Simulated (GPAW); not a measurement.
# InAs (F-43m) in GPAW: further runs, part 3 of 3

GPAW 26.7.0.

## 5. Single point, PBE

run.py reads:

```python
from ase.dft.bandgap import bandgap
from ase.io import write
from ase.spacegroup import crystal
from ase.units import GPa
from gpaw import GPAW, PW

# In 4a
# As 4c
atoms = crystal(['In', 'As'],
                basis=[[0.0, 0.0, 0.0],
                       [0.25, 0.25, 0.25]],
                spacegroup=216, setting=1,  # F-43m
                cellpar=[6.036, 6.036, 6.036, 90.0, 90.0, 90.0],
                primitive_cell=True)

calc = GPAW(mode=PW(900),
            xc='PBE',
            kpts={'size': (6, 6, 6), 'gamma': True},
            occupations={'name': 'fermi-dirac', 'width': 0.05},
            nbands=18,
            convergence={'density': 1e-05, 'energy': 1e-05},
            maxiter=75,
            txt='gpaw.txt')
atoms.calc = calc
energy = atoms.get_potential_energy()
forces = atoms.get_forces()
stress = atoms.get_stress()
calc.write('gs.gpw')
write('result.traj', atoms)
print(f'Energy: {energy:.6f} eV')
print('Forces (eV/A):')
print(forces.round(4))
print('Stress (GPa):', (stress / GPa).round(3))
print('Fermi level:', round(calc.get_fermi_level(), 4), 'eV')
print(f'Gap: {bandgap(calc)[0]:.4f} eV, direct: {bandgap(calc, direct=True)[0]:.4f} eV')
```

Potentials or basis: GPAW PAW data sets (gpaw-data 1.2.1), pw.

Run with:

```
$ OMP_NUM_THREADS=1 python run.py
```

gpaw.txt:

```text
__  _  _
 | _ |_)|_||  |
 |__||  | ||/\| - 26.7.0

Input parameters:
  mode=PW(ecut=900.0000000000001),
  convergence={'density': 1e-05, 'energy': 1e-05},
  kpts=MonkhorstPack(size=(6, 6, 6), gamma=True),
  maxiter=75,
  nbands=18,
  occupations=Occupations(name='fermi-dirac', width=0.05),
  xc=XC(name='PBE')

Diagonalizing LCAO Hamiltonian
Converting LCAO to pw mode

            As

       In

Atoms  # Å, Bohr magnetons
|   | symbol |        x |        y |        z |    initial magnetic moments |
|---|--------|----------|----------|----------|-----------------------------|
| 0 |     In | 0.000000 | 0.000000 | 0.000000 | ( 0.0000,  0.0000,  0.0000) |
| 1 |     As | 1.509000 | 1.509000 | 1.509000 | ( 0.0000,  0.0000,  0.0000) |

Unit cell  # Å
| periodic |        x |        y |        z |  lengths |    angles |
|----------|----------|----------|----------|----------|-----------|
|      yes | 0.000000 | 3.018000 | 3.018000 | 4.268097 | 60.000000 |
|      yes | 3.018000 | 0.000000 | 3.018000 | 4.268097 | 60.000000 |
|      yes | 3.018000 | 3.018000 | 0.000000 | 4.268097 | 60.000000 |

Number of symmetries: 24
Symmetry operations  # r_c * U_cc + t_c -> r_c
|    | kind |            matrix            |
|----|------|------------------------------|
|  0 |  E   |  1, 0, 0,  0, 1, 0,  0, 0, 1 |
|  1 |  σ   |  1, 0, 0,  0, 0, 1,  0, 1, 0 |
|  2 |  σ   |  1, 0,-1,  0, 1,-1,  0, 0,-1 |
|  3 |  C3  |  1, 0,-1,  0, 0,-1,  0, 1,-1 |
|  4 |  C3  |  1,-1, 0,  0,-1, 1,  0,-1, 0 |
|  5 |  σ   |  1,-1, 0,  0,-1, 0,  0,-1, 1 |
|  6 |  σ   |  0, 1, 0,  1, 0, 0,  0, 0, 1 |
|  7 |  C3  |  0, 1, 0,  0, 0, 1,  1, 0, 0 |
|  8 |  C2  |  0, 1,-1,  1, 0,-1,  0, 0,-1 |
|  9 |  S4  |  0, 1,-1,  0, 0,-1,  1, 0,-1 |
| 10 |  C3  |  0, 0, 1,  1, 0, 0,  0, 1, 0 |
| 11 |  σ   |  0, 0, 1,  0, 1, 0,  1, 0, 0 |
| 12 |  S4  |  0, 0,-1,  1, 0,-1,  0, 1,-1 |
| 13 |  C3  |  0, 0,-1,  0, 1,-1,  1, 0,-1 |
| 14 |  S4  |  0,-1, 1,  1,-1, 0,  0,-1, 0 |
| 15 |  C2  |  0,-1, 1,  0,-1, 0,  1,-1, 0 |
| 16 |  C3  |  0,-1, 0,  1,-1, 0,  0,-1, 1 |
| 17 |  S4  |  0,-1, 0,  0,-1, 1,  1,-1, 0 |
| 18 |  S4  | -1, 1, 0, -1, 0, 1, -1, 0, 0 |
| 19 |  C3  | -1, 1, 0, -1, 0, 0, -1, 0, 1 |
| 20 |  C3  | -1, 0, 1, -1, 1, 0, -1, 0, 0 |
| 21 |  S4  | -1, 0, 1, -1, 0, 0, -1, 1, 0 |
| 22 |  σ   | -1, 0, 0, -1, 1, 0, -1, 0, 1 |
| 23 |  C2  | -1, 0, 0, -1, 0, 1, -1, 1, 0 |

BZ-sampling:
  Number of BZ points: 216
  Number of IBZ points: 16

  Monkhorst-Pack size: [6, 6, 6]
  Monkhorst-Pack shift: [0.08333333333333333, 0.08333333333333333, 0.08333333333333333]

K-points  # in reciprocal-cell coordinates
|     |                                coordinates |     weight |
|-----|--------------------------------------------|------------|
|   0 | (  0.00000000,   0.00000000,   0.00000000) | 0.00462963 |
|   1 | (  0.16666667,   0.16666667,   0.00000000) | 0.02777778 |
|   2 | (  0.16666667,   0.16666667,   0.16666667) | 0.03703704 |
|   3 | (  0.33333333,   0.16666667,   0.16666667) | 0.05555556 |
|   4 | (  0.33333333,   0.33333333,  -0.33333333) | 0.05555556 |
|   5 | (  0.33333333,   0.33333333,   0.00000000) | 0.02777778 |
|   6 | (  0.33333333,   0.33333333,   0.16666667) | 0.11111111 |
|   7 | (  0.33333333,   0.33333333,   0.33333333) | 0.03703704 |
|   8 | (  0.50000000,   0.33333333,  -0.33333333) | 0.11111111 |
|   9 | (  0.50000000,   0.33333333,  -0.16666667) | 0.05555556 |
| ... |                                            |            |
|  15 | (  0.50000000,   0.50000000,   0.50000000) | 0.01851852 |

Plane wave coefficients: 3393
Cutoff: 900.0000000000001 eV

Spin-components: 1 (collinear spins)
Bands:           18
Projectors:      11
Spin-degeneracy: 2
Datatype:        complex128

Parallelization:
  kpt:    1
  domain: 1
  band:   1

Density:
  Valence electrons: 18.0
  Components: 1
  Grid points: [30 30 30]
  Charge: 0.0  # |e|

Potential:
  Grid points: [30 30 30]

species:
  In:
    name:    Indium
    Z:       49.0
    valence: 13
    core:    36
    charge:  0.0  # [|e|]
    compensation charges:
      type: gauss
      rc: 0.36  # [Å]
      lmax: 2
    cutoffs:
      filter: 2.09  # [Å]
      core: 2.48  # [Å]
    projectors
    | kind |    occ | energy [eV] | rcut [Å] |
    |------|--------|-------------|----------|
    |   5s |  2.000 |      -8.203 |    1.185 |
    |   5p |  1.000 |      -2.521 |    1.244 |
    |   4d | 10.000 |     -18.629 |    1.148 |
    |    s |        |      19.008 |    1.185 |
    |    p |        |      24.691 |    1.244 |
    |    d |        |       8.583 |    1.148 |

    Using partial waves for In as LCAO basis

  As:
    name:    Arsenic
    Z:       33.0
    valence: 5
    core:    28
    charge:  0.0  # [|e|]
    compensation charges:
      type: gauss
      rc: 0.33  # [Å]
      lmax: 2
    cutoffs:
      filter: 1.87  # [Å]
      core: 2.96  # [Å]
    projectors
    | kind |    occ | energy [eV] | rcut [Å] |
    |------|--------|-------------|----------|
    |   4s |  2.000 |     -14.487 |    1.058 |
    |   4p |  3.000 |      -5.196 |    1.058 |
    |    s |        |      12.725 |    1.058 |
    |    p |        |      22.016 |    1.058 |
    |    d |        |       0.000 |    1.058 |

    Using partial waves for As as LCAO basis

Reference energy: -221478.393260  # eV

eigensolver:
  PPCG
  Converge bands: occupied
  niter=2

density mixing:
  MSR1-Mixer
  Pratt-step length: 0.05
  Maximum mixing coefficient: 0.75
  Old densities: 10
  SVD Regularization: 0.005
  Good broyden scale: 1.0
  Trust region scale: 1.0
  Backstep threshold: 4.0
  History deletion threshold: 6.0
  Fourier metric: weight=20.0, sigma=0.015

occupation numbers:
  Fermi-Dirac:
    width: 0.0500  # eV

poisson solver:
  ecut: 7200.000000000001  # eV

xc functional:
  name: PBE with 2 nearest neighbor stencil

convergence criteria:
- Maximum integral of absolute [dens]ity change: 1e-05 electrons / valence electron
- Maximum [total energy] change in last 3 cyles: 1e-05 eV / valence electron
- Maximum integral of absolute [eigenst]ate change: 4e-08 eV^2 / valence electron
maximum number of iterations: 75

SCF iterations
|iter     | |      energy | eigst |  dens |
|---------|-|-------------|-------|-------|
|iter:   1| |   -8.107181 | -0.30 |       |
|iter:   2| |   -8.061914 | -2.31 | -1.17 |
|iter:   3| |   -7.889441 | -1.92 | -1.21 |
|iter:   4| |   -7.890590 | -3.28 | -1.80 |
|iter:   5| |   -7.890716 | -4.07 | -2.32 |
|iter:   6| |   -7.890746c| -5.63 | -3.10 |
|iter:   7| |   -7.890749c| -6.65 | -3.55 |
|iter:   8| |   -7.890749c| -8.11c| -4.61 |
|iter:   9| |   -7.890749c| -8.34c| -5.35c|

Converged in 9 steps
Energy contributions relative to reference atoms: (reference = -221478.393260)

Energy contributions:
  Kinetic:          27.086303
  Coulomb:         -24.779152
  Zero:              0.138514
  External:          0.000000
  Xc:              -10.335930
  Entropy:          -0.000967
  Spinorbit:         0.000000
  ----------------------------
  Free energy:      -7.891232
  Extrapolated:     -7.890749

dipole moment: (-23.441086, -23.441086, -23.441086)  # |e|*Ang

Fermi level: 4.946
Eigenvalues  # (at kpt = [0.000, 0.000, 0.000])
| band index |      eig [eV] | occ [0-2] |
|------------|---------------|-----------|
|          0 |        -9.407 |     2.000 |
|        ... |               |           |
|          2 |        -9.407 |     2.000 |
|          3 |        -9.279 |     2.000 |
|          4 |        -9.279 |     2.000 |
|          5 |        -6.986 |     2.000 |
|          6 |         4.747 |     1.964 |
|          7 |         4.909 |     1.354 |
[... 8 lines left out ...]
|         16 |        15.400 |     0.000 |
|         17 |        15.400 |     0.000 |

No gap
No difference between direct/indirect transitions

Forces  # eV/Ang
|        x |        y |       z |
|----------|----------|---------|
|  0.00000 | -0.00000 | 0.00000 |  # In   0
| -0.00000 |  0.00000 | 0.00000 |  # As   1

Stress tensor  # eV/Ang^3
|         x |         y |         z |
|-----------|-----------|-----------|
| -0.025832 | -0.000000 | -0.000000 |
| -0.000000 | -0.025832 |  0.000000 |
| -0.000000 |  0.000000 | -0.025832 |

# Writing to gs.gpw (mode='')
```

Hardware: 1 thread of Arm Neoverse V1, shared host.

What came out:

```yaml
Free_energy: -7.8912 eV
Pressure: 4.1 GPa
Band_gap_on_the_k_mesh: none (metal or under the smearing width)
```

Caveat: this crystal is a semiconductor, whose small gap the functional closes, so the metal is an error of the method.

## 6. Single point, PBE

run.py reads:

```python
import spglib
from ase import Atoms
from ase.dft.bandgap import bandgap
from ase.io import read, write
from ase.units import GPa
from gpaw import GPAW, PW

atoms = read('InAs.cif')
cell, positions, numbers = spglib.find_primitive(
    (atoms.cell[:], atoms.get_scaled_positions(), atoms.numbers), symprec=1e-4)
atoms = Atoms(numbers, cell=cell, scaled_positions=positions, pbc=True)

calc = GPAW(mode=PW(600),
            xc='PBE',
            kpts={'size': (6, 6, 6), 'gamma': True},
            occupations={'name': 'fermi-dirac', 'width': 0.05},
            nbands=18,
            convergence={'density': 1e-05, 'energy': 1e-05},
            maxiter=50,
            txt='gpaw.txt')
atoms.calc = calc
energy = atoms.get_potential_energy()
forces = atoms.get_forces()
stress = atoms.get_stress()
calc.write('gs.gpw')
write('result.traj', atoms)
print(f'Energy: {energy:.6f} eV')
print('Forces (eV/A):')
print(forces.round(4))
print('Stress (GPa):', (stress / GPa).round(3))
print('Fermi level:', round(calc.get_fermi_level(), 4), 'eV')
print(f'Gap: {bandgap(calc)[0]:.4f} eV, direct: {bandgap(calc, direct=True)[0]:.4f} eV')
```

InAs.cif reads:

```cif
data_InAs
_cell_length_a 6.03600000
_cell_length_b 6.03600000
_cell_length_c 6.03600000
_cell_angle_alpha 90.00000000
_cell_angle_beta 90.00000000
_cell_angle_gamma 90.00000000
_space_group_name_H-M_alt 'F-43m'
_space_group_name_Hall 'F -4 2 3'
_space_group_IT_number 216
loop_
_space_group_symop_operation_xyz
'x,y,z'
'y,-x,-z'
'-x,-y,z'
'-y,x,-z'
'x,-y,-z'
'y,x,z'
'-x,y,-z'
'-y,-x,z'
'z,x,y'
'-z,y,-x'
'z,-x,-y'
'-z,-y,x'
'-z,x,-y'
'z,y,x'
'-z,-x,y'
'z,-y,-x'
'y,z,x'
'-x,-z,y'
'-y,z,-x'
'x,-z,-y'
'-y,-z,x'
'x,z,y'
'y,-z,-x'
'-x,z,-y'
'x,y+1/2,z+1/2'
'y,-x+1/2,-z+1/2'
'-x,-y+1/2,z+1/2'
'-y,x+1/2,-z+1/2'
'x,-y+1/2,-z+1/2'
'y,x+1/2,z+1/2'
'-x,y+1/2,-z+1/2'
'-y,-x+1/2,z+1/2'
'z,x+1/2,y+1/2'
'-z,y+1/2,-x+1/2'
'z,-x+1/2,-y+1/2'
'-z,-y+1/2,x+1/2'
'-z,x+1/2,-y+1/2'
'z,y+1/2,x+1/2'
'-z,-x+1/2,y+1/2'
'z,-y+1/2,-x+1/2'
'y,z+1/2,x+1/2'
'-x,-z+1/2,y+1/2'
'-y,z+1/2,-x+1/2'
'x,-z+1/2,-y+1/2'
'-y,-z+1/2,x+1/2'
'x,z+1/2,y+1/2'
'y,-z+1/2,-x+1/2'
'-x,z+1/2,-y+1/2'
'x+1/2,y,z+1/2'
'y+1/2,-x,-z+1/2'
'-x+1/2,-y,z+1/2'
'-y+1/2,x,-z+1/2'
'x+1/2,-y,-z+1/2'
'y+1/2,x,z+1/2'
'-x+1/2,y,-z+1/2'
'-y+1/2,-x,z+1/2'
'z+1/2,x,y+1/2'
'-z+1/2,y,-x+1/2'
'z+1/2,-x,-y+1/2'
'-z+1/2,-y,x+1/2'
'-z+1/2,x,-y+1/2'
'z+1/2,y,x+1/2'
'-z+1/2,-x,y+1/2'
'z+1/2,-y,-x+1/2'
'y+1/2,z,x+1/2'
'-x+1/2,-z,y+1/2'
'-y+1/2,z,-x+1/2'
'x+1/2,-z,-y+1/2'
'-y+1/2,-z,x+1/2'
'x+1/2,z,y+1/2'
'y+1/2,-z,-x+1/2'
'-x+1/2,z,-y+1/2'
'x+1/2,y+1/2,z'
'y+1/2,-x+1/2,-z'
'-x+1/2,-y+1/2,z'
'-y+1/2,x+1/2,-z'
'x+1/2,-y+1/2,-z'
'y+1/2,x+1/2,z'
'-x+1/2,y+1/2,-z'
'-y+1/2,-x+1/2,z'
'z+1/2,x+1/2,y'
'-z+1/2,y+1/2,-x'
'z+1/2,-x+1/2,-y'
'-z+1/2,-y+1/2,x'
'-z+1/2,x+1/2,-y'
'z+1/2,y+1/2,x'
'-z+1/2,-x+1/2,y'
'z+1/2,-y+1/2,-x'
'y+1/2,z+1/2,x'
'-x+1/2,-z+1/2,y'
'-y+1/2,z+1/2,-x'
'x+1/2,-z+1/2,-y'
'-y+1/2,-z+1/2,x'
'x+1/2,z+1/2,y'
'y+1/2,-z+1/2,-x'
'-x+1/2,z+1/2,-y'
loop_
_atom_site_label
_atom_site_type_symbol
_atom_site_symmetry_multiplicity
_atom_site_Wyckoff_symbol
_atom_site_fract_x
_atom_site_fract_y
_atom_site_fract_z
_atom_site_occupancy
In1 In 4 a 0.0000000000 0.0000000000 0.0000000000 1
As1 As 4 c 0.2500000000 0.2500000000 0.2500000000 1
```

Potentials or basis: GPAW PAW data sets (gpaw-data 1.2.1), pw.

Run with:

```
$ OMP_NUM_THREADS=1 python run.py
```

gpaw.txt:

```text
__  _  _
 | _ |_)|_||  |
 |__||  | ||/\| - 26.7.0

Input parameters:
  mode=PW(ecut=600.0),
  convergence={'density': 1e-05, 'energy': 1e-05},
  kpts=MonkhorstPack(size=(6, 6, 6), gamma=True),
  maxiter=50,
  nbands=18,
  occupations=Occupations(name='fermi-dirac', width=0.05),
  xc=XC(name='PBE')

Diagonalizing LCAO Hamiltonian
Converting LCAO to pw mode

            As

       In

Atoms  # Å, Bohr magnetons
|   | symbol |        x |        y |        z |    initial magnetic moments |
|---|--------|----------|----------|----------|-----------------------------|
| 0 |     In | 0.000000 | 0.000000 | 0.000000 | ( 0.0000,  0.0000,  0.0000) |
| 1 |     As | 1.509000 | 1.509000 | 1.509000 | ( 0.0000,  0.0000,  0.0000) |

Unit cell  # Å
| periodic |        x |        y |        z |  lengths |    angles |
|----------|----------|----------|----------|----------|-----------|
|      yes | 0.000000 | 3.018000 | 3.018000 | 4.268097 | 60.000000 |
|      yes | 3.018000 | 0.000000 | 3.018000 | 4.268097 | 60.000000 |
|      yes | 3.018000 | 3.018000 | 0.000000 | 4.268097 | 60.000000 |

Number of symmetries: 24
Symmetry operations  # r_c * U_cc + t_c -> r_c
|    | kind |            matrix            |
|----|------|------------------------------|
|  0 |  E   |  1, 0, 0,  0, 1, 0,  0, 0, 1 |
|  1 |  σ   |  1, 0, 0,  0, 0, 1,  0, 1, 0 |
|  2 |  σ   |  1, 0,-1,  0, 1,-1,  0, 0,-1 |
|  3 |  C3  |  1, 0,-1,  0, 0,-1,  0, 1,-1 |
|  4 |  C3  |  1,-1, 0,  0,-1, 1,  0,-1, 0 |
|  5 |  σ   |  1,-1, 0,  0,-1, 0,  0,-1, 1 |
|  6 |  σ   |  0, 1, 0,  1, 0, 0,  0, 0, 1 |
|  7 |  C3  |  0, 1, 0,  0, 0, 1,  1, 0, 0 |
|  8 |  C2  |  0, 1,-1,  1, 0,-1,  0, 0,-1 |
[... 143 lines left out ...]
- Maximum [total energy] change in last 3 cyles: 1e-05 eV / valence electron
- Maximum integral of absolute [eigenst]ate change: 4e-08 eV^2 / valence electron
maximum number of iterations: 50

SCF iterations
|iter     | |      energy | eigst |  dens |
|---------|-|-------------|-------|-------|
|iter:   1| |   -8.106125 | -0.34 |       |
|iter:   2| |   -8.060744 | -2.35 | -1.17 |
|iter:   3| |   -7.888224 | -1.93 | -1.21 |
|iter:   4| |   -7.889354 | -3.31 | -1.80 |
|iter:   5| |   -7.889475 | -4.11 | -2.32 |
|iter:   6| |   -7.889504c| -5.63 | -3.11 |
|iter:   7| |   -7.889507c| -6.67 | -3.56 |
|iter:   8| |   -7.889507c| -8.13c| -4.62 |
|iter:   9| |   -7.889507c| -8.39c| -5.36c|

Converged in 9 steps
Energy contributions relative to reference atoms: (reference = -221478.393260)

Energy contributions:
  Kinetic:          27.099916
  Coulomb:         -24.791721
  Zero:              0.139211
  External:          0.000000
  Xc:              -10.336430
  Entropy:          -0.000967
  Spinorbit:         0.000000
  ----------------------------
  Free energy:      -7.889990
  Extrapolated:     -7.889507

dipole moment: (-23.452621, -23.452621, -23.452621)  # |e|*Ang

Fermi level: 4.946
Eigenvalues  # (at kpt = [0.000, 0.000, 0.000])
| band index |      eig [eV] | occ [0-2] |
|------------|---------------|-----------|
|          0 |        -9.407 |     2.000 |
|        ... |               |           |
|          2 |        -9.407 |     2.000 |
|          3 |        -9.278 |     2.000 |
|          4 |        -9.278 |     2.000 |
|          5 |        -6.986 |     2.000 |
|          6 |         4.747 |     1.964 |
|          7 |         4.909 |     1.354 |
[... 8 lines left out ...]
|         16 |        15.400 |     0.000 |
|         17 |        15.400 |     0.000 |

No gap
No difference between direct/indirect transitions

Forces  # eV/Ang
|        x |        y |       z |
|----------|----------|---------|
| -0.00000 | -0.00000 | 0.00000 |  # In   0
| -0.00000 |  0.00000 | 0.00000 |  # As   1

Stress tensor  # eV/Ang^3
|         x |         y |         z |
|-----------|-----------|-----------|
| -0.025652 | -0.000000 |  0.000000 |
| -0.000000 | -0.025652 |  0.000000 |
|  0.000000 |  0.000000 | -0.025652 |

# Writing to gs.gpw (mode='')
```

Results:

```yaml
Free_energy: -7.8900 eV
Pressure: 4.1 GPa
Band_gap_on_the_k_mesh: none (metal or under the smearing width)
```

Levels at points of the mesh, in eV from the Fermi level:
```
           k point  band 6  band 7  band 8  band 9  band 10  band 11  band 12  band 13
(0.00, 0.00, 0.00)  -11.93   -0.20   -0.04   -0.04    -0.04     3.85     3.85     3.85
(0.50, 0.50, 0.00)   -9.89   -5.90   -2.39   -2.39     1.50     2.03     9.19     9.27
(0.50, 0.50, 0.50)  -10.44   -5.83   -1.04   -1.04     0.93     4.64     4.64     6.84
```

Caveat: this crystal is a semiconductor, whose small gap the functional closes, so the metal is an error of the method.

## 7. The runs side by side

| task | level | potentials or basis | cell | k mesh | cutoff (eV) | smearing | eigensolver | maxiter | optimizer | fmax | max steps | other keys | mesh quality | gap on the mesh (eV) | pressure (GPa) |
| --- | --- | --- | --- | --- | --- | --- | --- | --- | --- | --- | --- | --- | --- | --- | --- |
| relaxation of cell and atoms | BLYP+D4 | PAW data sets generated in the run's folder for this functional, pw | relaxed to 1 GPa | 8 × 8 × 8 | 600 | fermi-dirac 0.05 eV | davidson | 150 | BFGS | 0.01 eV/Å | 60 | - | not flagged | none | 1.0 |
| single point | PBE0 | GPAW PAW data sets (gpaw-data 1.2.1), pw | as given | 3 × 3 × 3 | 450 | fermi-dirac 0.05 eV | - | 60 | - | - | - | - | coarse | 1.36 | - |
| electron localisation function | LDA | PAW data sets generated in the run's folder for this functional, pw | as given | 4 × 4 × 4 | 510 | fermi-dirac 0.01 eV | - | 150 | - | - | - | - | coarse | none | -0.3 |
| single point | PBE | GPAW PAW data sets (gpaw-data 1.2.1), pw | as given | 6 × 6 × 6 | 900 | fermi-dirac 0.05 eV | - | 75 | - | - | - | several, not listed | not flagged | none | 4.1 |
| single point | PBE | GPAW PAW data sets (gpaw-data 1.2.1), pw | as given | 6 × 6 × 6 | 600 | fermi-dirac 0.05 eV | - | 50 | - | - | - | several, not listed | not flagged | none | 4.1 |

Alike in all rows: no spin polarisation.

Caveats: some runs use coarse meshes; this crystal is a semiconductor, whose small gap the functional closes, so the metal is an error of the method (some runs); the real-space grid changes only in steps as the cell moves (some runs); pairwise dispersion overbinds metals, which lowers pressure and volume (some runs); exact exchange converges slowly with the k mesh, and this mesh is small (some runs); the PAW data sets were made with another functional, which shifts forces and pressure a little (some runs); spin-orbit coupling is left out, which moves the levels of the heavy elements (some runs); the cutoff is short for stress and forces, so pressures can be off by a GPa or more (some runs).

Absolute energies hang on the potentials; compare differences alone.
